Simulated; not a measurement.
# Li₃Au: one input, then a changed one

The cell is COD entry 1510223, as deposited and not checked against the literature; nothing was relaxed.

First run: DFT, PBE, PAW with the program's default frozen-core files, scalar-relativistic.

Command: `dft run input.yaml --threads 1 --pin off --max-ram 4096MiB --backend cpu --events-out ev --progress --plain --runs-dir out` The run took 25 s on 1 thread of Arm Neoverse V2, with other jobs on the host, peak memory 0.4 GiB.

```yaml
crystal:
  lattice:
    - [0.0, 3.151, 3.151]
    - [3.151, 0.0, 3.151]
    - [3.151, 3.151, 0.0]
  atoms:
    - { symbol: Li, position: [0.25, 0.25, 0.25] }
    - { symbol: Li, position: [0.75, 0.75, 0.75] }
    - { symbol: Li, position: [0.5, 0.5, 0.5] }
    - { symbol: Au, position: [0.0, 0.0, 0.0] }
kpoints:
  mp_grid: { grid: [10, 10, 10] }
  band_path:
    path:
      - [0.0, 0.0, 0.0]
      - [0.5, 0.0, 0.5]
      - [0.625, 0.25, 0.625]
      - [0.375, 0.375, 0.75]
      - [0.0, 0.0, 0.0]
      - [0.5, 0.5, 0.5]
      - [0.5, 0.25, 0.75]
      - [0.5, 0.0, 0.5]
    npoints: 14
scf:
  occupations: { method: fermi_dirac, width: 0.03 }
hamiltonian:
  xc: pbe
  pseudopotentials: { kind: paw }
output:
  forces: true
  stress: true
  eigenvalues: true
  efg: { contact_densities: true }
  populations: true
  bader: true
  dos: { projected: true, de: 0.2, e_range: [-14, 8] }
  write_density: true
  write_potential: true
  elf: true
  volumetric_format: npy
```

Result: converged; pressure -0.07 GPa; no gap on the k mesh; 6 SCF iterations.

No spin–orbit coupling, which matters for the heavy atoms here.

The input is then changed:

```diff
@@ -23,5 +23,6 @@
     npoints: 14
 scf:
-  occupations: { method: fermi_dirac, width: 0.03 }
+  occupations: { method: gaussian, width: 0.001 }
+  lower_state_search: "off"
 hamiltonian:
   xc: pbe
@@ -33,9 +34,3 @@
   efg: { contact_densities: true }
   populations: true
-  bader: true
-  dos: { projected: true, de: 0.2, e_range: [-14, 8] }
-  write_density: true
-  write_potential: true
-  elf: true
-  volumetric_format: npy
```

Task: What does the second run give?

Result: It converged; energy at zero smearing 0.0 meV/atom from the first run; pressure -0.07 GPa; no gap on the k mesh; 6 SCF iterations.
